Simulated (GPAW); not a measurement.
A run of GPAW 26.7.0 is set up as follows.

The input run.py:

```python
import numpy as np
from ase.dft.bandgap import bandgap
from ase.io import read, write
from gpaw import GPAW, PW
from gpaw.response.df import DielectricFunction

atoms = read('PbO.cif')

calc = GPAW(mode=PW(600),
            xc='PBE',
            kpts={'size': (6, 6, 5), 'gamma': True},
            occupations={'name': 'fermi-dirac', 'width': 0.001},
            nbands=33,
            convergence={'density': 1e-06},
            maxiter=150,
            txt='gpaw.txt')
atoms.calc = calc
energy = atoms.get_potential_energy()
calc.write('gs.gpw')
write('result.traj', atoms)
print(f'Energy: {energy:.6f} eV')
print('Fermi level:', round(calc.get_fermi_level(), 4), 'eV')
print(f'Gap: {bandgap(calc)[0]:.4f} eV, direct: {bandgap(calc, direct=True)[0]:.4f} eV')

for size in [(9, 9, 8), (13, 13, 11)]:
    name = 'x'.join(str(n) for n in size)
    dense = calc.fixed_density(kpts={'size': size, 'gamma': True},
                               nbands=58, convergence={'bands': 52, 'eigenstates': 1e-7},
                               update_fermi_level=True, txt=f'dense-{name}.txt')
    dense.write(f'{name}.gpw', mode='all')
    df = DielectricFunction(f'{name}.gpw', frequencies=np.array([0.0]), hilbert=False, eta=0.001,
                            ecut=80, nbands=52, intraband=False, txt=f'df-{name}.txt')
    for xc in ['RPA', 'LR0.2', 'ALDA_X']:
        for direction in ['x', 'y', 'z', [0, 1, 1], [1, 0, 1], [1, 1, 0]]:
            e0, e = df.get_macroscopic_dielectric_constant(xc=xc, direction=direction)
            print(f'{name} {xc} {direction}: {e0:.4f} without, {e:.4f} with local fields')
```

Contents of PbO.cif:

```cif
data_PbO
_cell_length_a 3.99000000
_cell_length_b 3.99000000
_cell_length_c 5.01000000
_cell_angle_alpha 90.00000000
_cell_angle_beta 90.00000000
_cell_angle_gamma 90.00000000
_space_group_name_H-M_alt 'P4/nmm'
_space_group_name_Hall 'P 4ab 2ab -1ab'
_space_group_IT_number 129
loop_
_space_group_symop_operation_xyz
'x,y,z'
'-y+1/2,x+1/2,z'
'-x,-y,z'
'y+1/2,-x+1/2,z'
'x+1/2,-y+1/2,-z'
'-y,-x,-z'
'-x+1/2,y+1/2,-z'
'y,x,-z'
'-x+1/2,-y+1/2,-z'
'y,-x,-z'
'x+1/2,y+1/2,-z'
'-y,x,-z'
'-x,y,z'
'y+1/2,x+1/2,z'
'x,-y,z'
'-y+1/2,-x+1/2,z'
loop_
_atom_site_label
_atom_site_type_symbol
_atom_site_symmetry_multiplicity
_atom_site_Wyckoff_symbol
_atom_site_fract_x
_atom_site_fract_y
_atom_site_fract_z
_atom_site_occupancy
Pb1 Pb 2 c 0.5000000000 0.0000000000 0.7600000000 1
O1 O 2 a 0.5000000000 0.5000000000 0.0000000000 1
```

Potentials or basis: GPAW PAW data sets (gpaw-data 1.2.1), pw.

The run is started by

```console
$ OMP_NUM_THREADS=1 python run.py
```

(1) Predict the electronic dielectric tensor (diagonal).

(2) Estimate the band gap on the k mesh.

Answers

(1) 6.44, 6.44, 5.90.

(2) 1.13 eV, indirect (least direct gap 2.14 eV).

Caveat: the long-wavelength limit can be off by a per cent or two; spin-orbit coupling is left out, which as a rule narrows the gap of such compounds by several tenths of an eV; an odd mesh through Γ misses points on the zone boundary, where band edges often lie.

Run time: the GPAW run behind this (4 atoms in its input) needed 33 min (wall time) on one thread of Arm Neoverse N1. The host was shared with other jobs.
